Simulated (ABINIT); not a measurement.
Here is an ABINIT 10.8.3 (patched build) calculation.

The input run.abi:

```
# Pseudopotentials
pp_dirpath "./"
pseudos "W.GGA_PBE-JTH.xml, Te.GGA_PBE-JTH.xml"

# Structure
acell 6.6064825317 11.8712595149 26.5884465735
rprim
     1.0000000000     0.0000000000     0.0000000000
     0.0000000000     1.0000000000     0.0000000000
     0.0000000000     0.0000000000     1.0000000000
ntypat 2
znucl 74 52
natom 12
typat 1 1 1 1 2 2 2 2 2 2 2 2
xcart
     0.0000000000     5.6569410000     7.0350000000
     1.7480000000     0.6250590000     0.0000000000
     1.7480000000     3.4010748000     7.2446430000
     0.0000000000     2.8809252000     0.2096430000
     1.7480000000     5.0268564000     5.0652000000
     0.0000000000     1.2551436000    12.1002000000
     0.0000000000     5.3503794000     1.5575490000
     1.7480000000     0.9316206000     8.5925490000
     1.7480000000     2.2357638000     2.1822570000
     0.0000000000     4.0462362000     9.2172570000
     0.0000000000     1.8475362000     5.6772450000
     1.7480000000     4.4344638000    12.7122450000 Angstrom
chkprim 0
chksymtnons 0
tolsym 1.0e-6

# Plane-wave basis
ecut 435.382180 eV
pawecutdg 32.0
pawxcdev 0

# k points
kptopt 1
ngkpt 8 5 2
nshiftk 1
shiftk 0.0 0.0 0.0

# Exchange and correlation
ixc 11

# Bands and occupations
nband 63
occopt 3
tsmear 0.05 eV

# SCF cycle
nstep 100
tolvrs 1.0e-9

# Output
iomode 3
prtwf 0
prteig 0
prtebands 0
enunit 2
prtden 1
prtvha 1
prtvclmb 1
prtpot 1
```

Potentials or basis: JTH PAW PBE v2.0.

Run with:

```sh
$ abinit run.abi > log 2>&1
```

Q: Estimate the largest force.

A: 0.420 eV/Å.

Q: What does it give for the pressure?

A: 3.1 GPa.

Q: What does it give for the band gap on the k mesh?

A: None (metal or under the smearing width).

Stress tensor (GPa, compression positive):
```
2.78 0.00 0.00
0.00 2.88 0.00
0.00 0.00 3.72
```

Caveat: this functional lacks dispersion, which binds the layers, so the pressure and a relaxed spacing across them are unreliable. The run has no spin-orbit coupling, so splittings on Te, W are missing.

Time and hardware: the PBE single point behind this (12 atoms in its input) took 13 min of wall time on one thread of Arm Neoverse V2. The host was shared with other jobs.
